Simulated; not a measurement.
Input and command of a calculation (plane waves; scalar-relativistic PAW potentials unless the input names others):

```yaml
crystal:
  lattice:
    - [4.1798687708, 0.0, 0.0]
    - [0.0, 4.1798687708, 0.0]
    - [0.0, 0.0, 4.1798687708]
  atoms:
    - { symbol: W, position: [0.5, 0.6046683578, 0.0] }
    - { symbol: W, position: [0.0, 0.6046683578, 0.5] }
    - { symbol: W, position: [0.5, 0.1046683578, 0.5] }
    - { symbol: "N", position: [0.5, 0.5, 0.5] }
    - { symbol: "N", position: [0.5, 0.0, 0.0] }
    - { symbol: "N", position: [0.0, 0.5, 0.0] }
    - { symbol: "N", position: [0.0, 0.0, 0.5] }
basis:
  ecutwfc: 420
kpoints:
  mp_grid: { grid: [10, 10, 10] }
hamiltonian:
  xc: pbesol
scf:
  occupations: { method: gaussian, width: 0.15 }
  mixing: { algorithm: broyden, beta: 0.2 }
output:
  forces: true
  eigenvalues: true
  stress: true
```

```bash
dft run input.yaml --threads 2 --pin off --max-ram 5120MiB --backend cpu --events-out ev --progress --plain --runs-dir out
```

Abridged log:
```
Pseudopotentials: kind: paw
Pseudopotential: W, paw, valence charge 14, recommended cutoff 420 eV (normal)
Pseudopotential: N, paw, valence charge 5, recommended cutoff 420 eV (normal)
Functional definition: PBEsol
Crystal: 7 atoms, lattice volume = 73.028 Å³
Basis set: ecut = 420 eV, 1365 PW (Γ), exchange–correlation on 60×60×60 points (8 copies of the dense FFT grid, shifted against one another)
Bands: 38, of which v1, the nominal top of the filled ones, is band 31 counted from 1 (30 counted from 0)
Symmetry: 8 space group operations
Space group: P4mm (ITA 99), of the structure as read, at distance tolerance 4.2e-5 Å
k-points: 126 of 1000 (time reversal used)
Initial density: superposition of atomic densities (neutral atoms: chi_scale 0, normalization atom), corrected by the library's trained network
Initial wavefunctions: pseudopotential atomic-orbital guess
Functional: x = pbesol(κ = 0.804, μ = 0.12345679), c = pbesol(β = 0.046)
SCF iter   1: F=—  HF=-32280.495665 eV  |F-HF|=—  |Δ(HF+E_count)|=         —  Δρ=2.61e-2  dr2=4.92e-1  ethr=1.77e-3  ⟨swp⟩=6.7  Hψ=20027  notcnv=0
SCF iter   2: F=—  HF=-32280.447825 eV  |F-HF|=—  |Δ(HF+E_count)|=   4.78e-2  Δρ=1.92e-2  dr2=2.72e-1  ethr=7.94e-4  ⟨swp⟩=1.0  Hψ=5796  notcnv=0  κ⁻¹=1.0e0(r=1)
SCF iter   3: F=—  HF=-32280.395049 eV  |F-HF|=—  |Δ(HF+E_count)|=   5.28e-2  Δρ=5.39e-3  dr2=2.61e-2  ethr=4.38e-4  ⟨swp⟩=2.0  Hψ=7475  notcnv=0  defer=3  κ⁻¹=1.1e-3(r=2)
SCF iter   4: F=—  HF=-32280.392373 eV  |F-HF|=—  |Δ(HF+E_count)|=   2.68e-3  Δρ=2.79e-3  dr2=5.73e-3  ethr=4.21e-5  ⟨swp⟩=2.0  Hψ=6862  notcnv=0  defer=32  κ⁻¹=1.9e-4(r=3)
SCF iter   5: F=—  HF=-32280.391463 eV  |F-HF|=—  |Δ(HF+E_count)|=   9.10e-4  Δρ=1.20e-3  dr2=1.11e-3  ethr=9.24e-6  ⟨swp⟩=2.0  Hψ=7040  notcnv=0  defer=50  κ⁻¹=1.0e-4(r=4)
SCF iter   6: F=—  HF=-32280.391246 eV  |F-HF|=—  |Δ(HF+E_count)|=   2.17e-4  Δρ=4.16e-4  dr2=7.80e-5  ethr=1.79e-6  ⟨swp⟩=2.0  Hψ=6904  notcnv=0  defer=57  κ⁻¹=1.3e-5(r=5)
SCF iter   7: F=—  HF=-32280.391229 eV  |F-HF|=—  |Δ(HF+E_count)|=   1.75e-5  Δρ=2.03e-4  dr2=2.38e-5  ethr=1.26e-7  ⟨swp⟩=2.2  Hψ=6911  notcnv=0  defer=119  κ⁻¹=5.2e-6(r=6)
SCF iter   8: F=—  HF=-32280.391227 eV  |F-HF|=—  |Δ(HF+E_count)|=   1.97e-6  Δρ=8.99e-5  dr2=3.44e-6  ethr=3.85e-8  ⟨swp⟩=2.0  Hψ=6289  notcnv=0  defer=121  κ⁻¹=6.4e-7(r=7)
SCF iter   9: F=—  HF=-32280.391226 eV  |F-HF|=—  |Δ(HF+E_count)|=   3.06e-7  Δρ=2.20e-5  dr2=1.29e-7  ethr=5.55e-9  ⟨swp⟩=2.0  Hψ=6924  notcnv=0  defer=121  κ⁻¹=5.1e-8(r=8)
SCF iter  10: F=-32280.391226 eV  HF=-32280.391226 eV  |F-HF|=3.52e-9  |Δ(HF+E_count)|=   1.05e-8  Δρ=1.33e-5  dr2=4.26e-8  ethr=1.61e-10  ⟨swp⟩=10.6  Hψ=19634  notcnv=0
SCF 1 converged in 10 iterations: F = -32280.391226 eV  dr2 = 4.26e-8
SCF converged after 10 iterations
Stability not checked: this state was not tested for a lower state beside it, because the mixer in use, unlike msr1, does not test its closes by its own steps (another_mixer; see scf.mixing.algorithm and scf.lower_state_search)
Free energy (F): -32280.391226 eV
Harris-Foulkes:  -32280.391226 eV  (|F-HF|=3.52e-9)
Internal energy: -32280.349737 eV  (E = F + TS)
E sigma→0 (E₀):  -32280.370482 eV
Entropy (-TS):   -0.041490 eV (-5.927 meV/atom)
Fermi energy:    19.167558 eV
--- Forces (eV/Å), atoms counted from 1 ---
  atom   1  W      0.00000000   -10.09124788     0.00000000
  atom   2  W      0.00000000   -10.09124788     0.00000000
  atom   3  W      0.00000000   -13.51313106     0.00000000
  atom   4  N      0.00000000    11.43457341     0.00000000
  atom   5  N      0.00000000    10.33577453     0.00000000
  atom   6  N      0.00000000     1.58939142     0.00000000
  atom   7  N      0.00000000    10.33577453     0.00000000
--- Stress (GPa, compression-positive) ---
        3.367215       0.000000       0.000000
        0.000000     125.316203       0.000000
        0.000000       0.000000       3.367215
  P = ⅓ Tr σ = 44.0169 GPa (440.169 kbar)
```

Apart from outputs and empty bands, the input differs from a reference run on usual settings in scf.mixing.algorithm: not typed → "broyden"; scf.mixing.beta: not typed → 0.2. The reference, at the same geometry (not necessarily relaxed), gave pressure 44.02 GPa, largest force 13.513 eV/Å, no gap on the mesh. This run converged in 10 SCF iterations (reference: 7) with an energy at zero smearing within 0.01 meV/atom of the reference's, pressure 44.02 GPa, largest force 13.513 eV/Å, no gap on the mesh.

The run took 15 s on 2 threads of Intel(R) Xeon(R) Processor @ 2.70GHz, with other jobs on the host, peak memory 0.52 GiB.